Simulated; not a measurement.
# ZnPd: strain energy, fitted

ZnPd, P4/mmm, a = 2.853 Å, c = 3.366 Å. The structure is a Materials Project entry; whether it is the stable form wasn't checked. The program: PBEsol, PAW, 420 eV, Γ-centred 14×14×12 mesh on 2 atoms, Gaussian smearing 0.10 eV; no spin polarisation. Series: uniaxial strain along a, with b, c and atoms relaxed; x is the strain in per cent. y is the free energy over the unstrained cell, V0 = 13.701 Å³/atom.

```tsv
x (%)	y (meV/atom)
-3.0	?
-2.0	3.19
-1.0	0.75
0.0	0.00
1.0	0.64
2.0	2.40
3.0	5.00
```

Q: Fit y = c2 x² + c3 x³ to the other rows, turn c2 into a modulus, and predict the missing energy.

A: Least squares on the rows shown. y = 0.7000 x² − 0.04834 x³. In eV per unit strain² c2 is 7.000; this is Young's modulus along the axis (E = ½ Y V0 ε²): 2 × 7.000 × 160.2 / (13.701) = 164 GPa. At x = -3.0 the fit asked for gives 7.61 meV/atom. The run gave 7.48 meV/atom, so the fit is 0.13 meV/atom too high, a small miss on the scale of the series.

Wall-clock times with 2 atoms in the input, where recorded: PBEsol single point, 6.5 s; PBEsol cell relaxation (6 runs), 46 to 70 s each. They ran on one thread (processor not recorded). This isn't a like-for-like benchmark. The program was a development build.
